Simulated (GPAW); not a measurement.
Input of a GPAW 26.7.0 run:

File run.py:

```python
from ase.calculators.mixing import SumCalculator
from ase.eos import EquationOfState
from ase.io import Trajectory
from ase.spacegroup import crystal
from ase.units import GPa
from dftd3.ase import DFTD3
from gpaw import GPAW, PW

# Nb 4a
# C 4b
atoms = crystal(['Nb', 'C'],
                basis=[[0.0, 0.0, 0.0],
                       [0.5, 0.0, 0.0]],
                spacegroup=225, setting=1,  # Fm-3m
                cellpar=[4.4691, 4.4691, 4.4691, 90.0, 90.0, 90.0],
                primitive_cell=True)

traj = Trajectory('eos.traj', 'w')
volumes, energies = [], []
for x in [0.94, 0.96, 0.98, 1.0, 1.02, 1.04, 1.06]:
    a = atoms.copy()
    a.set_cell(atoms.cell * x**(1 / 3), scale_atoms=True)
    calc = GPAW(mode=PW(800),
                xc='PBE',
                kpts={'size': (8, 8, 8), 'gamma': True},
                occupations={'name': 'fermi-dirac', 'width': 0.05},
                nbands=19,
                convergence={'density': 1e-05, 'energy': 1e-05},
                maxiter=150,
                txt=f'eos-{x:.2f}.txt')
    a.calc = SumCalculator([calc, DFTD3(method='pbe', damping='d3zero')])
    energies.append(a.get_potential_energy())
    volumes.append(a.get_volume())
    p = -a.get_stress()[:3].mean() / GPa
    calc.write(f'eos-{x:.2f}.gpw')
    traj.write(a)
    print(f'{x:.2f} {volumes[-1]:10.4f} A^3 {energies[-1]:14.6f} eV {p:9.3f} GPa', flush=True)

v0, e0, B = EquationOfState(volumes, energies, eos='birchmurnaghan').fit()
print(f'V0 = {v0:.4f} A^3, E0 = {e0:.6f} eV, B0 = {B / GPa:.2f} GPa')
```

Potentials or basis: GPAW PAW data sets (gpaw-data 1.2.1), pw.

Run with:

```console
$ OMP_NUM_THREADS=1 python run.py
```

(1) Predict the pressure derivative of the bulk modulus.

(2) Estimate the bulk modulus.

Answers

(1) 4.3.

(2) 314 GPa.

A run of the PBE+D3 equation of state behind this (2 atoms in its input) took 84 s on one thread of Arm Neoverse V2. The host was shared with other jobs, which can slow a run.
